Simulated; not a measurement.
Sb₆O₁₃ (Imm2) from a database of computed structures at its r2SCAN geometry, run in a plane-wave code at 3 levels of theory. (Simulation; no magnetic order is allowed.)

The PBE+SOC input:
```yaml
crystal:
  lattice:
    - [-3.6172927693, 3.6298715877, 5.2106978885]
    - [3.6172927693, -3.6298715877, 5.2106978885]
    - [3.6172927693, 3.6298715877, -5.2106978885]
  atoms:
    - { symbol: Sb, position: [0.2474562903, 0.0002216969, 0.2472345934] }
    - { symbol: Sb, position: [0.7529871034, 0.0002216969, 0.7527654066] }
    - { symbol: Sb, position: [0.2543485512, 0.0043579678, 0.7500094166] }
    - { symbol: Sb, position: [0.2543485512, 0.5043391347, 0.2499905834] }
    - { symbol: Sb, position: [0.7418658289, 0.4767362494, 0.7348704205] }
    - { symbol: Sb, position: [0.7418658289, 0.0069954084, 0.2651295795] }
    - { symbol: O, position: [0.5732818274, 0.0732818274, 0.5] }
    - { symbol: O, position: [0.187164897, 0.687164897, 0.5] }
    - { symbol: O, position: [0.1661037387, 0.069987085, 0.4878820149] }
    - { symbol: O, position: [0.5821050701, 0.6782217238, 0.5121179851] }
    - { symbol: O, position: [0.5821050701, 0.069987085, 0.9038833463] }
    - { symbol: O, position: [0.1661037387, 0.6782217238, 0.0961166537] }
    - { symbol: O, position: [0.9355695627, 0.9355695627, 0.0] }
    - { symbol: O, position: [0.3194536158, 0.3194536158, 0.0] }
    - { symbol: O, position: [0.3465355371, 0.9442060866, 0.020808587] }
    - { symbol: O, position: [0.9233974996, 0.32572695, 0.979191413] }
    - { symbol: O, position: [0.9233974996, 0.9442060866, 0.5976705496] }
    - { symbol: O, position: [0.3465355371, 0.32572695, 0.4023294504] }
    - { symbol: O, position: [0.8303762521, 0.3303762521, 0.5] }
kpoints:
  mp_grid: { grid: [6, 6, 6] }
  band_path:
    path:
      - [0.0, 0.0, 0.0]
      - [-0.5, -0.5, 0.5]
      - [-0.3704801616, -0.6295198384, 0.3704801616]
      - [0.3704801616, -0.3704801616, -0.3704801616]
      - [0.3713195369, -0.3713195369, 0.3713195369]
      - [-0.3713195369, -0.6286804631, 0.6286804631]
      - [0.0, -0.5, 0.0]
      - [0.25, -0.75, 0.25]
      - [0.0, -0.5, 0.5]
      - [0.34375, -0.34375, -0.354167]
    npoints: 1
hamiltonian:
  xc: pbe
scf:
  occupations: { method: fixed }
  n_extra_bands: 16
magnetization:
  noncollinear: true
  spin_orbit: true
output:
  forces: true
  stress: true
  eigenvalues: true
  write_density: true
  write_potential: true
  elf: true
  volumetric_format: npy
```

Main results, then, where recorded, the levels near the gap in eV from the Fermi energy (columns number the bands from 0), one row a point of the path (Γ, X, F₂, Σ₀, Y₀, U₀, R, W, S, (0.344, -0.344, -0.354)):
```
Crystal: 19 atoms, lattice volume = 273.672 Å³
Symmetry: 4 space group operations + 4 with time reversal
Magnetic group: BNS 44.230 (UNI 328)
```
```
Basis set: ecut = 420 eV, 5305 PW (Γ)
k-points: 46 of 216 (time reversal used)
SCF 1 converged in 12 iterations: F = -46289.035604 eV  dr2 = 2.31e-8
Free energy (F): -46289.035604 eV
Fermi energy:    6.962935 eV
--- Forces (eV/Å), atoms counted from 1 ---
  atom   1  Sb      0.00000      0.06439      0.02252
  atom   2  Sb      0.00000    -0.06439      0.02252
  atom   3  Sb    -0.03179      0.00000    -0.03194
  atom   4  Sb      0.03179      0.00000    -0.03194
  atom   5  Sb      0.42765      0.00000    -0.07771
  atom   6  Sb    -0.42765      0.00000    -0.07771
  atom   7  O       0.00000      0.00000      0.19513
  atom   8  O       0.00000      0.00000    -0.47003
  atom   9  O       0.30383    -0.24752    -0.00522
  atom  10  O     -0.30383      0.24752    -0.00522
  atom  11  O       0.30383      0.24752    -0.00522
  atom  12  O     -0.30383    -0.24752    -0.00522
  atom  13  O       0.00000      0.00000    -0.45188
  atom  14  O       0.00000      0.00000      0.46154
  atom  15  O     -0.30970      0.19782    -0.02064
  atom  16  O       0.30970    -0.19782    -0.02064
  atom  17  O     -0.30970    -0.19782    -0.02064
  atom  18  O       0.30970      0.19782    -0.02064
  atom  19  O       0.00000      0.00000      0.54292
--- Stress (GPa, compression-positive) ---
        6.529025       0.000000       0.000000
        0.000000       6.544998       0.000000
        0.000000       0.000000       6.216282
  P = ⅓ Tr σ = 6.4301 GPa (64.301 kbar)
```

PBE+SOC gives an indirect gap of 1.97 eV, from k = (0.344, -0.344, -0.354) to Γ; the least direct gap is 2.14 eV at Γ.

Question: In the first input these blocks are replaced (the band path and keys that only write files left aside):
```yaml
hamiltonian:
  xc: r2scan
scf:
  occupations: { method: fixed }
  n_extra_bands: 8
```
(magnetization left out)
What comes out?

Answer:
```
Basis set: ecut = 500 eV, 6939 PW (Γ)
k-points: 46 of 216 (time reversal used)
SCF 1 converged in 9 iterations: F = -46379.364396 eV  dr2 = 7.04e-8
Free energy (F): -46379.364396 eV
Fermi energy:    6.579698 eV
--- Forces (eV/Å), atoms counted from 1 ---
  atom   1  Sb      0.00000      0.00243      0.00168
  atom   2  Sb      0.00000    -0.00243      0.00168
  atom   3  Sb      0.00131      0.00000    -0.00152
  atom   4  Sb    -0.00131      0.00000    -0.00152
  atom   5  Sb      0.00089      0.00000    -0.00132
  atom   6  Sb    -0.00089      0.00000    -0.00132
  atom   7  O       0.00000      0.00000    -0.00149
  atom   8  O       0.00000      0.00000    -0.00043
  atom   9  O       0.00066    -0.00007      0.00038
  atom  10  O     -0.00066      0.00007      0.00038
  atom  11  O       0.00066      0.00007      0.00038
  atom  12  O     -0.00066    -0.00007      0.00038
  atom  13  O       0.00000      0.00000    -0.00109
  atom  14  O       0.00000      0.00000      0.00056
  atom  15  O     -0.00101    -0.00006      0.00006
  atom  16  O       0.00101      0.00006      0.00006
  atom  17  O     -0.00101      0.00006      0.00006
  atom  18  O       0.00101    -0.00006      0.00006
  atom  19  O       0.00000      0.00000      0.00305
--- Stress (GPa, compression-positive) ---
        0.019474       0.000000       0.000000
        0.000000       0.016300       0.000000
        0.000000       0.000000       0.017384
  P = ⅓ Tr σ = 0.0177 GPa (0.177 kbar)
```
```tsv
band_79	band_80	band_81	band_82	band_83	band_84	band_85	band_86
-0.738	-0.686	-0.536	-0.388	-0.208	2.539	3.745	5.000
-0.721	-0.675	-0.341	-0.101	-0.090	3.283	4.074	4.726
-0.825	-0.592	-0.353	-0.304	-0.040	3.520	4.413	4.587
-0.825	-0.592	-0.353	-0.304	-0.040	3.520	4.413	4.587
-0.722	-0.684	-0.368	-0.120	-0.030	3.609	4.125	4.762
-0.722	-0.684	-0.368	-0.120	-0.030	3.609	4.125	4.762
-0.641	-0.484	-0.450	-0.259	-0.175	3.764	4.455	4.551
-0.577	-0.537	-0.475	-0.171	-0.112	4.221	4.377	4.698
-0.683	-0.679	-0.475	-0.163	-0.002	3.546	4.049	4.949
-0.811	-0.550	-0.409	-0.317	-0.037	3.588	4.460	4.644
```
The r2SCAN gap is indirect, 2.54 eV (k = (1/6, -1/3, 1/3) to Γ), below the direct gap of 2.75 eV at Γ. The mean stress is close to zero (0.02 GPa).

HSE06. Against the first input these blocks differ (the band path and keys that only write files left aside):
```yaml
kpoints:
  mp_grid: { grid: [4, 4, 4] }
hamiltonian:
  xc: hse06
scf:
  occupations: { method: fixed }
  n_extra_bands: 8
```
(magnetization left out)

```
Basis set: ecut = 420 eV, 5305 PW (Γ)
k-points: 18 of 64 (time reversal used)
SCF 1 stopped early in 4 iterations: F = -46274.805663 eV  dr2 = 2.96e-4
Exchange kernel: α = 0.2500, screened, ω = 0.2079 Å⁻¹, Wigner–Seitz truncation, v(0) = 1046.9223 eV·Å³, q-mesh 4×4×4
SCF 2 stopped early in 7 iterations: F = -46297.208510 eV  dr2 = 9.76e-6
hybrid outer 1: dexx = +8.863e-2 eV, tail = 5.64e-4 eV
SCF 3 converged in 7 iterations: F = -46297.204888 eV  dr2 = 1.10e-9
hybrid outer 2: dexx = +9.088e-6 eV, tail = 1.45e-7 eV, Δε = 2.45e-3 eV, ΔF = 1.99e-2 eV/Å
SCF 4 converged in 2 iterations: F = -46297.204886 eV  dr2 = 1.14e-9
hybrid outer 3: dexx = +6.308e-9 eV, tail = 2.50e-9 eV, Δε = 6.69e-5 eV, ΔF = 2.82e-4 eV/Å
Free energy (F): -46297.204886 eV
Fermi energy:    6.074171 eV
--- Forces (eV/Å), atoms counted from 1 ---
  atom   1  Sb      0.00000    -0.01419    -0.00669
  atom   2  Sb      0.00000      0.01419    -0.00669
  atom   3  Sb      0.00938      0.00000      0.02733
  atom   4  Sb    -0.00938      0.00000      0.02733
  atom   5  Sb    -0.24540      0.00000      0.08085
  atom   6  Sb      0.24540      0.00000      0.08085
  atom   7  O       0.00000      0.00000    -0.02614
  atom   8  O       0.00000      0.00000      0.15651
  atom   9  O     -0.12544      0.06167    -0.01565
  atom  10  O       0.12544    -0.06167    -0.01565
  atom  11  O     -0.12544    -0.06167    -0.01565
  atom  12  O       0.12544      0.06167    -0.01565
  atom  13  O       0.00000      0.00000      0.05548
  atom  14  O       0.00000      0.00000    -0.15488
  atom  15  O       0.08490    -0.01399      0.01151
  atom  16  O     -0.08490      0.01399      0.01151
  atom  17  O       0.08490      0.01399      0.01151
  atom  18  O     -0.08490    -0.01399      0.01151
  atom  19  O       0.00000      0.00000    -0.21743
--- Stress (GPa, compression-positive) ---
       -1.672691       0.000000       0.000000
        0.000000      -1.394563       0.000000
        0.000000       0.000000      -1.447711
  P = ⅓ Tr σ = -1.5050 GPa (-15.050 kbar)
```
```tsv
band_79	band_80	band_81	band_82	band_83	band_84	band_85	band_86
-1.074	-1.066	-0.848	-0.600	-0.425	3.233	4.488	5.749
-1.065	-1.039	-0.638	-0.474	-0.123	4.002	4.850	5.489
-1.033	-0.967	-0.601	-0.417	-0.399	4.249	5.170	5.377
-1.033	-0.967	-0.601	-0.417	-0.399	4.249	5.170	5.377
-1.048	-0.946	-0.674	-0.502	-0.038	4.348	4.911	5.513
-1.048	-0.946	-0.674	-0.502	-0.038	4.348	4.911	5.513
-0.896	-0.721	-0.641	-0.621	-0.545	4.517	5.246	5.315
-0.905	-0.672	-0.636	-0.452	-0.392	4.981	5.165	5.485
-1.056	-0.883	-0.793	-0.535	-0.003	4.293	4.807	5.738
-1.014	-0.928	-0.604	-0.476	-0.412	4.320	5.199	5.462
```

With HSE06 the valence top lies at Γ–Y₀ (0.67 of the way from Γ) and the conduction bottom at Γ, 3.23 eV higher; the smallest vertical gap, at Γ, is 3.66 eV. With the atoms held, the mean pressure is -1.5 GPa (compression positive). (The program warns that its thresholds are loose for a hybrid's stress.)

The hybrids run on coarser meshes, which limits their stresses and small splittings of levels.

Totals of different functionals, or with and without spin-orbit coupling, can't be compared.

Only the levels marked +SOC include spin-orbit coupling.

Run times: 6 timed runs behind this (inputs of 19 atoms) took 24 s to 4.6 min of wall time each (median 37 s), on one NVIDIA H100 GPU, with 2 threads of AMD EPYC 7R13 (Zen 3). Among them: r2SCAN single point, 24 s; PBE band structure, 26 s; r2SCAN relaxation, 46 s; PBE relaxation, 51 s; HSE06 single point, 4.6 min. This isn't a like-for-like benchmark. The hosts were shared, and the program was a development build.
